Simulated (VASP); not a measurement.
# SnS (F-43m) in VASP: a series of runs

Aim: see how the results for SnS move with the level of theory and the settings. Levels: PBE0, PBEsol. Tasks: single point.

Everything below comes from runs of VASP 6.6.1. Logs are shortened: lines on timing, memory, paths and dates and some standing lists are left out, and cuts for length are marked.

**1. The structure**

The structure is cubic, space group F-43m (No. 216). Conventional cell: a = 6.530 Å, b = 6.530 Å, c = 6.530 Å, α = 90.00°, β = 90.00°, γ = 90.00°. Sn (site symmetry -43m) is surrounded by 4 S at 2.83 Å. S (site symmetry -43m) has 4 Sn at 2.83 Å as nearest neighbours.

Measurements of this composition are mostly on another form, of space group No. 62.

**2. Single point, PBE0**

POSCAR

```
SnS
1.0
    0.0000000000      3.2651420000      3.2651420000
    3.2651420000      0.0000000000      3.2651420000
    3.2651420000      3.2651420000      0.0000000000
Sn S
1 1
Direct
    0.0000000000      0.0000000000      0.0000000000
    0.2500000000      0.2500000000      0.2500000000
```

INCAR.step1

```
PREC = Accurate ; ENCUT = 400
EDIFF = 1E-5 ; ISMEAR = 0
SIGMA = 0.01 ; LREAL = F
LASPH = T ; NELM = 100
ALGO = Normal ; ISIF = 2
LWAVE = T ; NBANDS = 18
NKRED = 3 ; GGA = PE
```

INCAR.step2

```
PREC = Accurate ; ENCUT = 400
EDIFF = 1E-6 ; ISMEAR = 0
SIGMA = 0.01 ; LREAL = F
LASPH = T ; NELM = 100
ALGO = Normal ; ISIF = 2
LWAVE = F ; LCHARG = F
GGA = PE ; LHFCALC = T
AEXX = 0.25 ; PRECFOCK = Fast
NBANDS = 18 ; NKRED = 3
ISTART = 1
```

KPOINTS

```
regular mesh
0
Gamma
  6 6 6
```

Potentials or basis: VASP PAW PBE potentials, release 64 (Sn_d, S).

Run with:

```
$ cat potpaw_PBE.64/Sn_d/POTCAR potpaw_PBE.64/S/POTCAR > POTCAR
$ cp INCAR.step1 INCAR
$ mpirun -np 1 vasp_std > vasp.out
$ cp INCAR.step2 INCAR
$ mpirun -np 1 vasp_std > vasp.out
```

OUTCAR:

```text
PREC = Accurate
   ENCUT = 400
   EDIFF = 1E-6
   ISMEAR = 0
   LREAL = F
   LASPH = T
   NELM = 100
   ISIF = 2
   GGA = PE
   LHFCALC = T
   AEXX = 0.25
   PRECFOCK = Fast
   NKRED = 3
   ISTART = 1

 Found     16 irreducible k-points:

 Following reciprocal coordinates:
            Coordinates               Weight
  0.000000  0.000000  0.000000      1.000000
  0.166667  0.000000  0.000000      8.000000
  0.333333  0.000000  0.000000      8.000000
  0.500000  0.000000  0.000000      4.000000
  0.166667  0.166667  0.000000      6.000000
  0.333333  0.166667  0.000000     24.000000
   k-points           NKPTS =     16   k-points in BZ     NKDIM =    216   number of bands    NBANDS=     18
   number of dos      NEDOS =    301   number of ions     NIONS =      2
   total plane-waves  NPLWV =  27000
   dimension x,y,z NGX =    30 NGY =   30 NGZ =   30
   dimension x,y,z NGXF=    60 NGYF=   60 NGZF=   60
   ions per type =               1   1
   NGX,Y,Z   is equivalent  to a cutoff of  10.80, 10.80, 10.80 a.u.
   NGXF,Y,Z  is equivalent  to a cutoff of  21.60, 21.60, 21.60 a.u.
 SYSTEM =  unknown system
   PREC   = accura    normal or accurate (medium, high low for compatibility)
   ISTART =      1    job   : 0-new  1-cont  2-samecut
   ICHARG =      0    charge: 1-file 2-atom 10-const
   ISPIN  =      1    spin polarized calculation?
   LNONCOLLINEAR =      F non collinear calculations
   LSORBIT =      F    spin-orbit coupling
   LASPH  =      T    aspherical Exc in radial PAW
   ENCUT  =  400.0 eV  29.40 Ry    5.42 a.u.   7.53  7.53  7.53*2*pi/ulx,y,z
   NELM   =    100;   NELMIN=  2; NELMDL=  0     # of ELM steps
   EDIFF  = 0.1E-05   stopping-criterion for ELM
   LREAL  =      F    real-space projection
   EDIFFG = 0.1E-04   stopping-criterion for IOM
   NSW    =      0    number of steps for IOM
   IBRION =     -1    ionic relax: 0-MD 1-quasi-New 2-CG
   NFREE  =      0    steps in history (QN), initial steepest desc. (CG)
   ISIF   =      2    stress and relaxation
   ISYM   =      3    0-nonsym 1-usesym 2-fastsym
   POTIM  = 0.5000    time-step for ionic-motion
   TEBEG  =    0.0;   TEEND  =   0.0 temperature during run
   PSTRESS=    0.0 pullay stress
   NELECT =      20.0000    total number of electrons
   NUPDOWN=      -1.0000    fix difference up-down
   EMIN   =  10.00;   EMAX   =-10.00  energy-range for DOS
   EFERMI =   0.00;   METHOD = LEGACY
   ISMEAR =     0;   SIGMA  =   0.01  broadening in eV -4-tet -1-fermi 0-gaus
   EFERMI_NEDOS =   21; number of points for ismear=-14 and -15
   IALGO  =     38    algorithm
   IMIX   =      1    mixing-type and parameters
     AMIX     =   0.40;   BMIX     =  1.00
     AMIX_MAG =   1.60;   BMIX_MAG =  1.00
  volume/ion in A,a.u.               =      34.81       234.91
  Fermi-wavevector in a.u.,A,eV,Ry     =   1.080205  2.041291 15.875854  1.166842
  Thomas-Fermi vector in A             =   2.216190
   LORBIT       =      0    0 simple, 1 ext, 2 COOP (PROOUT), +10 PAW based schemes
   GGA     = PE    functional components
   LHFCALC =     T    Hartree Fock is set to
   PRECFOCK=fast      Normal, Fast or Accurate (Low or Medium for compatibility)
   ENCUT4O =  -1.0   cutoff for four orbital integrals eV
   NKREDX  =     3    reduce k-point grid by
   NKREDY  =     3    reduce k-point grid by
   NKREDZ  =     3    reduce k-point grid by
   AEXX    =    0.2500 exact exchange contribution
   HFSCREEN=    0.0000 screening length (either q_TF or 0.3 A-1)
   HFSCREENC=   0.0000 screening length for correlation (either q_TF or 0.3 A-1)
   ENCUTFOCK=  -1.0 apply spherical cutoff to Coloumb kernel
   IVDW    =     0    specifies the selected vdW correction
   LEPSILON=     F    determine dielectric tensor
   LRPA    =     F    only Hartree local field effects (RPA)
 non-spin polarized calculation
 Gauss-broadening in eV      SIGMA  =   0.01
  energy-cutoff  :      400.00
  volume of cell :       69.62
 maximum number of plane-waves:      1283
  NGX = 18; NGY = 18; NGZ = 18

 number of electron      20.0000016 magnetization

 Free energy of the ion-electron system (eV)
  ---------------------------------------------------
  ext. energy  EPLUGINS =         0.00000000
  ---------------------------------------------------
  free energy    TOTEN  =       -11.17688603 eV

  energy without entropy =      -11.17688603  energy(sigma->0) =      -11.17688603

 E-fermi :   2.6120     XC(G=0):  -6.2988

 val. band max:        2.4749479032   @ k =  -0.3333   0.5000   0.1667
 cond. band min:       4.1566902835   @ k =   0.5000   0.5000   0.0000
 fundamental gap:      1.6817423803
 Fermi energy:         2.6119617891

 k-point     1 :       0.0000    0.0000    0.0000
  band No.  band energies     occupation
      1     -21.1675      2.00000
      2     -21.1675      2.00000
      3     -21.1675      2.00000
      4     -21.1496      2.00000
      5     -21.1496      2.00000
      6     -11.8094      2.00000
[... 10 lines left out ...]
     17      13.3466      0.00000
     18      13.3466      0.00000

 k-point     2 :       0.1667    0.0000    0.0000
  band No.  band energies     occupation
      1     -21.1676      2.00000
      2     -21.1671      2.00000
      3     -21.1671      2.00000
      4     -21.1498      2.00000
      5     -21.1498      2.00000
      6     -11.6732      2.00000
[... 10 lines left out ...]
     17      12.6977      0.00000
     18      14.9260      0.00000

 k-point     3 :       0.3333    0.0000    0.0000
  band No.  band energies     occupation
      1     -21.1690      2.00000
      2     -21.1652      2.00000
      3     -21.1652      2.00000
      4     -21.1489      2.00000
      5     -21.1489      2.00000
      6     -11.3816      2.00000
[... 10 lines left out ...]
     17      13.2902      0.00000
     18      15.9789      0.00000

 k-point     4 :       0.5000    0.0000    0.0000
  band No.  band energies     occupation
      1     -21.1703      2.00000
      2     -21.1634      2.00000
      3     -21.1634      2.00000
      4     -21.1484      2.00000
      5     -21.1484      2.00000
      6     -11.2236      2.00000
[... 10 lines left out ...]
     17      12.5344      0.00000
     18      14.0904      0.00000

 k-point     5 :       0.1667    0.1667    0.0000
  band No.  band energies     occupation
      1     -21.1697      2.00000
      2     -21.1652      2.00000
      3     -21.1652      2.00000
      4     -21.1511      2.00000
      5     -21.1489      2.00000
      6     -11.6494      2.00000
[... 10 lines left out ...]
     17      14.0792      0.00000
     18      14.0792      0.00000

 k-point     6 :       0.3333    0.1667    0.0000
  band No.  band energies     occupation
      1     -21.1714      2.00000
      2     -21.1633      2.00000
      3     -21.1628      2.00000
      4     -21.1513      2.00000
      5     -21.1483      2.00000
      6     -11.4056      2.00000
[... 10 lines left out ...]
     17      13.9325      0.00000
     18      15.6888      0.00000

 [... further k-points ...]

------------------------ aborting loop because EDIFF is reached ----------------------------------------

  FORCE on cell =-STRESS in cart. coord.  units (eV):
  Direction    XX          YY          ZZ          XY          YZ          ZX
  --------------------------------------------------------------------------------------
  -------------------------------------------------------------------------------------
  Total       -0.6524378     -0.6524378     -0.6524378      0.0000000      0.0000000      0.0000000
  in kB      -15.0145898    -15.0145898    -15.0145898      0.0000000      0.0000000      0.0000000
  external PRESSURE =     -15.0145898 kB  Pullay stress =       0.0000000 kB

 VOLUME and BASIS-vectors are now :
 -----------------------------------------------------------------------------
  energy-cutoff  :      400.00
  volume of cell :       69.62
      direct lattice vectors                 reciprocal lattice vectors
     0.000000000  3.265142000  3.265142000    -0.153132697  0.153132697  0.153132697
     3.265142000  0.000000000  3.265142000     0.153132697 -0.153132697  0.153132697
     3.265142000  3.265142000  0.000000000     0.153132697  0.153132697 -0.153132697

 POSITION                                       TOTAL-FORCE (eV/Angst)
 -----------------------------------------------------------------------------------
      0.00000      0.00000      0.00000         0.000000     -0.000000      0.000000
      1.63257      1.63257      1.63257        -0.000000      0.000000     -0.000000
 -----------------------------------------------------------------------------------
    total drift:                                0.000000      0.000006     -0.000000

  FREE ENERGIE OF THE ION-ELECTRON SYSTEM (eV)
  ---------------------------------------------------
  free  energy   TOTEN  =       -11.1768860292 eV

  energy  without entropy=      -11.1768860292  energy(sigma->0) =      -11.17688603
```

Wall time 50 s (1 thread of Intel Xeon Platinum 8488C (Sapphire Rapids), shared host); peak memory 0.18 GiB.

The run converged, but some of its settings lie outside the range that counts as converged, so its numbers aren't taken as properties of the crystal.

Results:

* Free energy: -11.1769 eV
* Pressure: -1.5 GPa
* Band gap on the k mesh: 1.68 eV, indirect (least direct gap 2.12 eV)

Caveat: the PAW data sets were made with another functional, which shifts forces and pressure a little; spin-orbit coupling is left out, which moves the levels of the heavy elements.

**3. Single point, PBEsol, spin-orbit coupling, no magnetisation**

INCAR

```
PREC = Accurate
ENCUT = 750
EDIFF = 1E-8
ISMEAR = 0
SIGMA = 0.02
LREAL = F
LASPH = T
NELM = 100
ALGO = Normal
ISIF = 2
LWAVE = F
LCHARG = F
MAGMOM = 0 0 0 0 0 0
LORBIT = 11
LSORBIT = T
GGA_COMPAT = F
GGA = PS
NBANDS = 36
```

KPOINTS

```
Automatic mesh
0
Gamma
  9 9 9
```

POSCAR is that of step 2.

Potentials or basis: VASP PAW PBE potentials, release 64 (Sn_d, S).

Run with:

```
$ cat potpaw_PBE.64/Sn_d/POTCAR potpaw_PBE.64/S/POTCAR > POTCAR
$ mpirun -np 1 vasp_ncl > vasp.out
```

OUTCAR:

```text
PREC = Accurate
   ENCUT = 750
   EDIFF = 1E-8
   ISMEAR = 0
   LREAL = F
   LASPH = T
   NELM = 100
   ISIF = 2
   LORBIT = 11
   LSORBIT = T
   GGA = PS

 ion  position               nearest neighbor table
   1  0.000  0.000  0.000-   2 2.83   2 2.83   2 2.83   2 2.83
   2  0.250  0.250  0.250-   1 2.83   1 2.83   1 2.83   1 2.83

  LATTYP: Found a face centered cubic cell.
 ALAT       =     6.5302840000

  Lattice vectors:

 A1 = (   0.0000000000,   3.2651420000,   3.2651420000)
 A2 = (   3.2651420000,   0.0000000000,   3.2651420000)
 A3 = (   3.2651420000,   3.2651420000,   0.0000000000)

Analysis of symmetry for initial positions (statically):
=====================================================================
 Subroutine PRICEL returns:
 Original cell was already a primitive cell.

 Routine SETGRP: Setting up the symmetry group for a
 face centered cubic supercell.

 Subroutine GETGRP returns: Found 24 space group operations
 (whereof 24 operations were pure point group operations)
[... 1083 lines left out ...]
     0.0000000     0.0000000     0.0000000     0.0000000     0.0000000     0.0000000     0.0000000
     0.0000000     0.0000000     0.0000000     0.0000000     0.0000000     0.0000000     0.0000000
     0.0000000     0.0000000     0.0000000     0.0000000     0.0000000     0.0000000     0.0000000
     0.0000000     0.0000000     0.0000000     0.0000000     0.0000000     0.0000000     0.0000000
     0.0000000     0.0000000     0.0000000     0.0000000     0.0000000     0.0000000     0.0000000
     0.0000000     0.0000000     0.0000000     0.0000000     0.0000000     0.0000000     0.0000000

 Ion:    2  E_soc:     -0.0032543
 l=   1
     0.0000000    -0.0005424    -0.0005424
    -0.0005424     0.0000000    -0.0005424
    -0.0005424    -0.0005424     0.0000000
 l=   2
     0.0000000     0.0000000     0.0000000     0.0000000     0.0000000
     0.0000000     0.0000000     0.0000000     0.0000000     0.0000000
     0.0000000     0.0000000     0.0000000     0.0000000     0.0000000
     0.0000000     0.0000000     0.0000000     0.0000000     0.0000000
     0.0000000     0.0000000     0.0000000     0.0000000     0.0000000
 l=   3
     0.0000000     0.0000000     0.0000000     0.0000000     0.0000000     0.0000000     0.0000000
     0.0000000     0.0000000     0.0000000     0.0000000     0.0000000     0.0000000     0.0000000
     0.0000000     0.0000000     0.0000000     0.0000000     0.0000000     0.0000000     0.0000000
     0.0000000     0.0000000     0.0000000     0.0000000     0.0000000     0.0000000     0.0000000
     0.0000000     0.0000000     0.0000000     0.0000000     0.0000000     0.0000000     0.0000000
     0.0000000     0.0000000     0.0000000     0.0000000     0.0000000     0.0000000     0.0000000
     0.0000000     0.0000000     0.0000000     0.0000000     0.0000000     0.0000000     0.0000000

 total charge

# of ion       s       p       d       tot
------------------------------------------
    1        1.414   0.632   9.975  12.021
    2        1.364   2.275   0.000   3.639
--------------------------------------------------
tot          2.778   2.907   9.975  15.660

 magnetization (x)

# of ion       s       p       d       tot
------------------------------------------
    1        0.000  -0.000  -0.000  -0.000
    2        0.000   0.000   0.000   0.000
--------------------------------------------------
tot          0.000   0.000  -0.000   0.000

 magnetization (y)

# of ion       s       p       d       tot
------------------------------------------
    1        0.000   0.000   0.000   0.000
    2       -0.000   0.000   0.000   0.000
--------------------------------------------------
tot         -0.000   0.000   0.000   0.000

 magnetization (z)

# of ion       s       p       d       tot
------------------------------------------
    1       -0.000  -0.000  -0.000  -0.000
    2       -0.000   0.000   0.000   0.000
--------------------------------------------------
tot         -0.000   0.000  -0.000   0.000
```

Run time: 4.9 min. Hardware: 1 thread of Intel Xeon 6975P-C (Granite Rapids), shared host; peak memory 0.75 GiB.

What came out:

- Free energy: -8.8708 eV
- Pressure: -1.7 GPa
- Valence electrons inside the program's atomic spheres: Sn 12.02; S 3.64

Caveat: the PAW data sets were made with another functional, which shifts forces and pressure a little.

**4. Single point, PBEsol, spin-orbit coupling, no magnetisation**

Changes to INCAR since step 3:

```diff
@@ -1,4 +1,4 @@
 PREC = Accurate
-ENCUT = 750
-EDIFF = 1E-8
+ENCUT = 650
+EDIFF = 1E-7
 ISMEAR = 0
```

KPOINTS

```
Automatic mesh
0
Gamma
  7 7 7
```

POSCAR is that of step 3.

Potentials or basis: VASP PAW PBE potentials, release 64 (Sn_d, S).

Run with:

```
$ cat potpaw_PBE.64/Sn_d/POTCAR potpaw_PBE.64/S/POTCAR > POTCAR
$ mpirun -np 1 vasp_ncl > vasp.out
```

OUTCAR:

```text
PREC = Accurate
   ENCUT = 650
   EDIFF = 1E-7
   ISMEAR = 0
   LREAL = F
   LASPH = T
   NELM = 100
   ISIF = 2
   LORBIT = 11
   LSORBIT = T
   GGA = PS

 Found     30 irreducible k-points:

 Following reciprocal coordinates:
            Coordinates               Weight
  0.000000  0.000000  0.000000      1.000000
  0.142857  0.000000  0.000000      4.000000
 -0.142857  0.000000  0.000000      4.000000
  0.285714  0.000000  0.000000      4.000000
 -0.285714  0.000000  0.000000      4.000000
  0.428571  0.000000  0.000000      4.000000
   k-points           NKPTS =     30   k-points in BZ     NKDIM =     30   number of bands    NBANDS=     36
   number of dos      NEDOS =    301   number of ions     NIONS =      2
   total plane-waves  NPLWV =  64000
   dimension x,y,z NGX =    40 NGY =   40 NGZ =   40
   dimension x,y,z NGXF=    80 NGYF=   80 NGZF=   80
   ions per type =               1   1
   NGX,Y,Z   is equivalent  to a cutoff of  14.40, 14.40, 14.40 a.u.
   NGXF,Y,Z  is equivalent  to a cutoff of  28.80, 28.80, 28.80 a.u.
 SYSTEM =  unknown system
   PREC   = accura    normal or accurate (medium, high low for compatibility)
   ISTART =      0    job   : 0-new  1-cont  2-samecut
   ICHARG =      2    charge: 1-file 2-atom 10-const
   ISPIN  =      1    spin polarized calculation?
[... 329 lines left out ...]
     0.0000000     0.0000000     0.0000000     0.0000000     0.0000000     0.0000000     0.0000000
     0.0000000     0.0000000     0.0000000     0.0000000     0.0000000     0.0000000     0.0000000
     0.0000000     0.0000000     0.0000000     0.0000000     0.0000000     0.0000000     0.0000000
     0.0000000     0.0000000     0.0000000     0.0000000     0.0000000     0.0000000     0.0000000

 Ion:    2  E_soc:     -0.0032535
 l=   1
     0.0000000    -0.0005423    -0.0005423
    -0.0005423     0.0000000    -0.0005423
    -0.0005423    -0.0005423     0.0000000
 l=   2
     0.0000000     0.0000000     0.0000000     0.0000000     0.0000000
     0.0000000     0.0000000     0.0000000     0.0000000     0.0000000
     0.0000000     0.0000000     0.0000000     0.0000000     0.0000000
     0.0000000     0.0000000     0.0000000     0.0000000     0.0000000
     0.0000000     0.0000000     0.0000000     0.0000000     0.0000000
 l=   3
     0.0000000     0.0000000     0.0000000     0.0000000     0.0000000     0.0000000     0.0000000
     0.0000000     0.0000000     0.0000000     0.0000000     0.0000000     0.0000000     0.0000000
     0.0000000     0.0000000     0.0000000     0.0000000     0.0000000     0.0000000     0.0000000
     0.0000000     0.0000000     0.0000000     0.0000000     0.0000000     0.0000000     0.0000000
     0.0000000     0.0000000     0.0000000     0.0000000     0.0000000     0.0000000     0.0000000
     0.0000000     0.0000000     0.0000000     0.0000000     0.0000000     0.0000000     0.0000000
     0.0000000     0.0000000     0.0000000     0.0000000     0.0000000     0.0000000     0.0000000

 total charge

# of ion       s       p       d       tot
------------------------------------------
    1        1.414   0.632   9.975  12.021
    2        1.364   2.275   0.000   3.639
--------------------------------------------------
tot          2.778   2.907   9.975  15.660

 magnetization (x)

# of ion       s       p       d       tot
------------------------------------------
    1        0.000   0.000   0.000   0.000
    2        0.000  -0.000   0.000  -0.000
--------------------------------------------------
tot          0.000  -0.000   0.000   0.000

 magnetization (y)

# of ion       s       p       d       tot
------------------------------------------
    1       -0.000   0.000   0.000  -0.000
    2        0.000  -0.000   0.000  -0.000
--------------------------------------------------
tot         -0.000  -0.000   0.000  -0.000

 magnetization (z)

# of ion       s       p       d       tot
------------------------------------------
    1        0.000   0.000   0.000   0.000
    2       -0.000  -0.000   0.000  -0.000
--------------------------------------------------
tot          0.000  -0.000   0.000  -0.000
```

stdout:

```text
POSCAR found type information on POSCAR SnS
 POSCAR found :  2 types and       2 ions
 scaLAPACK will be used
 -----------------------------------------------------------------------------
|                                                                             |
|                                                                             |
|     You enforced a specific xc type in the INCAR file but a different       |
|     I HOPE YOU KNOW WHAT YOU ARE DOING!                                     |
|                                                                             |
 -----------------------------------------------------------------------------

 LDA part: xc-table for (Slater+PW92), standard interpolation
 POSCAR, INCAR and KPOINTS ok, starting setup
 FFT: planning ... GRIDC
 FFT: planning ... GRID_SOFT
 FFT: planning ... GRID
 WAVECAR not read
 entering main loop
```

Wall time 2 min (1 thread of Intel Xeon 6975P-C (Granite Rapids), shared host); peak memory 0.56 GiB.

These settings aren't checked as converged: the numbers below hold their error.

Results:

* Free energy: -8.8708 eV
* Pressure: -1.7 GPa
* Valence electrons inside the program's atomic spheres: Sn 12.02; S 3.64

Caveat: the PAW data sets were made with another functional, which shifts forces and pressure a little.
